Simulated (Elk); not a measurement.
Runs of Elk 11.2.3 (patched build) on NaF (Villiaumite). Symmetry: Fm-3m, No. 225, cubic system. The conventional cell has a = 4.640 Å, b = 4.640 Å, c = 4.640 Å, α = 90.00°, β = 90.00°, γ = 90.00°. Na (site symmetry m-3m) is surrounded by 6 F at 2.32 Å. F (site symmetry m-3m) is surrounded by 6 Na at 2.32 Å. 

```csv
task,level,potentials or basis,band path,tasks,muffin-tin radii,gmaxvr,lmaxapw,rgkmax,gap on the mesh (eV)
band structure,TB-mBJ,APW+lo,G-X-W-K-G-L-U-W-L-K,"[0, 21]","F 1.95, Na 2.15 bohr",14,9,8,(b)
single point,PBE,APW+lo,-,[0],"F 1.95, Na 2.15 bohr",14,9,8,6.28
band structure,r2SCAN,APW+lo,G-X-W-K-G-L-U-W-L-K,"[0, 21, 33, 43, 53]","F 1.99, Na 2.19 bohr",14,9,8,(a)
band structure,PBEsol,APW+lo,G-X-W-K-G-L-U-W-L-K,"[0, 21]","F 1.95, Na 2.15 bohr",14,9,8,6.15
single point,PBE,APW+lo converged,-,"[0, 33, 43, 53]","F 1.95, Na 2.15 bohr",20,10,10,6.29
band structure,LDA,APW+lo,G-X-W-K-G-L-U-W-L-K,"[0, 21]","F 1.95, Na 2.15 bohr",14,9,8,5.94
```

Alike in all rows: no spin polarisation; cell as given; k mesh 10 × 10 × 10; smearing fermi-dirac 0.05 eV.

**Question.** Fill in the values left out.

**Answer.** (a) 5.49; (b) 11.30.

Caveats: this is a model potential without an energy functional, so only levels have meaning (some runs); this program builds an approximate local potential for meta-GGAs, so gaps lie well below those of generalised Kohn-Sham codes, and volumes and moduli can be off by 1 to 2 % and 10 % (some runs).

A k mesh can miss the band edges.

Not every run made on this cell is shown here.

Wall-clock times with 2 atoms in the input: LDA band structure, 11 s on 2 threads; PBEsol band structure, 12 s on 2 threads; PBE single point (2 runs), 5.9 to 27 s each on 4 threads; r2SCAN band structure, 17 s on 4 threads; TB-mBJ band structure, 32 s on 4 threads. They ran on Arm Neoverse V1 or Intel Xeon 6975P-C (Granite Rapids). Launch command of the longest: `OMP_NUM_THREADS=4 elk`. This isn't a like-for-like benchmark. The hosts were shared with other jobs.
